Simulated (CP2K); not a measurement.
## ZrO2: projected density of states with PBEsol+U

The system is ZrO2.

```
Zr O
1.0
     6.05305    0.00000    0.00000
     3.38962    5.01497    0.00000
    -4.72134   -2.50748    2.83918
Zr O
2 4
Direct
  0.75000 0.25000 0.50000
  0.00000 0.00000 0.00000
  0.54839 0.04839 0.50000
  0.95161 0.45161 0.50000
  0.20161 0.20161 0.00000
  0.79839 0.79839 0.00000
```

Measurements of this composition are mostly on another form, of space group No. 14.

```json
{
 "Program": "CP2K 2026.2",
 "Task": "projected density of states",
 "Functional": "PBEsol",
 "Potentials or basis": "GTH_POTENTIALS Zr GTH-PBE-q12, O GTH-PBE-q6; DZVP-MOLOPT-SR-GTH basis",
 "Density cutoff": "8163 eV",
 "k mesh": "7 × 7 × 7",
 "Occupations": "fermi-dirac, width 0.05 eV",
 "Spin": "no spin polarisation",
 "Hubbard terms": "Zr d U = 4.0 eV",
 "SCF solver": "diagonalisation with k points",
 "Quickstep method": "GPW",
 "EPS_DEFAULT": "1.0E-9",
 "EPS_SCF": "1.0E-6",
 "MAX_SCF": "100",
 "SCF_GUESS": "ATOMIC",
 "k points reduced by the point group": "yes",
 "Mesh centred on Gamma": "yes",
 "CHOLESKY": "OFF",
 "EPS_EIGVAL": "1.0E-7",
 "MIXING METHOD": "BROYDEN_MIXING",
 "MIXING ALPHA": "0.4",
 "NBUFFER": "8",
 "NGRIDS": "4",
 "Basis sets": "Zr DZVP-MOLOPT-SR-GTH-q12, O DZVP-MOLOPT-SR-GTH-q6",
 "Potentials": "Zr GTH-PBE-q12 of GTH_POTENTIALS, O GTH-PBE-q6 of GTH_POTENTIALS",
 "ADDED_MOS": "[24]",
 "PLUS_U_METHOD": "MULLIKEN",
 "Shape of the broadening": "GAUSSIAN",
 "PDOS by m": "yes",
 "Broadening of the DOS (eV)": "0.2 eV",
 "Step of the DOS (eV)": "0.05 eV",
 "REL_CUTOFF (Ry)": "60 Ry",
 "MIXING BETA (1/bohr)": "1.5 1/bohr",
 "CUTOFF of the grids": "600 Ry"
}
```

| Item | Value |
| --- | --- |
| Largest force | 0.187 eV/Å |
| Band gap on the k mesh | 4.78 eV, indirect (least direct gap 5.05 eV) |
| Mulliken charges | Zr +1.50; O -0.75 e |

Forces on the atoms (eV/Å):
```
Zr   0.000  0.001  0.001
Zr   0.000 -0.001 -0.001
O    0.163  0.087  0.000
O   -0.163 -0.086  0.001
O   -0.165 -0.088  0.000
O    0.165  0.087 -0.001
```

Levels at points of the mesh, in eV from the valence-band top:
```
           k point  band 21  band 22  band 23  band 24  band 25  band 26  band 27  band 28
(0.00, 0.00, 0.00)    -0.44    -0.44    -0.29    -0.29     4.78     5.48     6.00     7.36
```

States per cell in windows of 1 eV (zero at the valence-band top; states under -8 eV left out):
```
from (eV)  total
     -8.0   0.00
     -7.0   0.00
     -6.0   0.00
     -5.0   0.31
     -4.0   6.00
     -3.0   4.86
     -2.0   5.64
     -1.0   7.10
      0.0   0.09
      1.0   0.00
      2.0   0.00
      3.0   0.00
      4.0   0.03
      5.0   1.24
      6.0   6.64
      7.0   4.45
```

Run time: 2.1 min on 1 thread of Arm Neoverse V2, on a shared host, peak memory 0.74 GiB.

Caveat: Mulliken charges move with the basis; this program's U acts on Mulliken populations of all basis functions of the shell, so it isn't the U of plane-wave codes; energies scatter by some meV and the pressure isn't listed; the potentials were made for another functional, which shifts forces and pressure; an odd mesh through Γ misses points on the zone boundary, where band edges often lie; the basis of atomic orbitals isn't converged, which shifts pressures, moduli and gaps.
